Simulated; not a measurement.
GeP:

```
Ge P
1.0
    -1.76679    1.76679    2.85890
     1.76679   -1.76679    2.85890
     1.76679    1.76679   -2.85890
Ge P
1 1
Direct
  0.03006 0.00800 0.00154
  0.37452 0.36570 0.94737
```

The cell comes from a database or a generator and needn't be the stable form of this composition.

The cell isn't the ideal one: atoms moved at random, drawn with an rms of 0.15 Å.

* Program: an electronic-structure code
* Task: relaxation of the atoms
* Functional: PBE
* Potentials or basis: built-in PAW
* Cutoff: 420 eV (not typed: the program's choice for these potentials)
* k mesh: 11 × 11 × 11
* Occupations: fixed
* Spin: spin-orbit coupling, no magnetisation

At the start: volume 17.85 Å³/atom.

Q: Where does the relaxation end?

A: Over 8 steps the energy falls by 140.2 meV/atom; space group Cm (No. 8, to 0.05 Å).

Step by step:
| step | energy change (eV) | largest force (eV/Å) |
| --- | --- | --- |
| 1 | 0.0000 | 2.6452 |
| 2 | -0.2244 | 0.9804 |
| 3 | -0.2782 | 0.1672 |
| 4 | -0.2800 | 0.0175 |
| 5 | -0.2801 | 0.0142 |
| 6 | -0.2803 | 0.0160 |
| 7 | -0.2804 | 0.0073 |
| 8 | -0.2804 | 0.0073 |

Final structure:
```yaml
crystal:
  lattice:
    - [-1.76679, 1.76679, 2.85890]
    - [1.76679, -1.76679, 2.85890]
    - [1.76679, 1.76679, -2.85890]
  atoms:
    - { symbol: Ge, position: [0.99804, 0.98280, 0.98824] }
    - { symbol: P, position: [0.40655, 0.39090, 0.96067] }
```

Caveat: the thresholds are loose for stress.

Cost: the PBE relaxation with spin-orbit coupling behind this (2 atoms in its input) needed 7.4 min (wall time) on one thread of Intel Xeon Platinum 8488C (Sapphire Rapids). Launch command: `dft run input.yaml --threads 1 --pin off --max-ram 2560MiB --backend cpu --events-out ev --progress --plain --runs-dir out`. The host was shared with other jobs. The program was a development build.
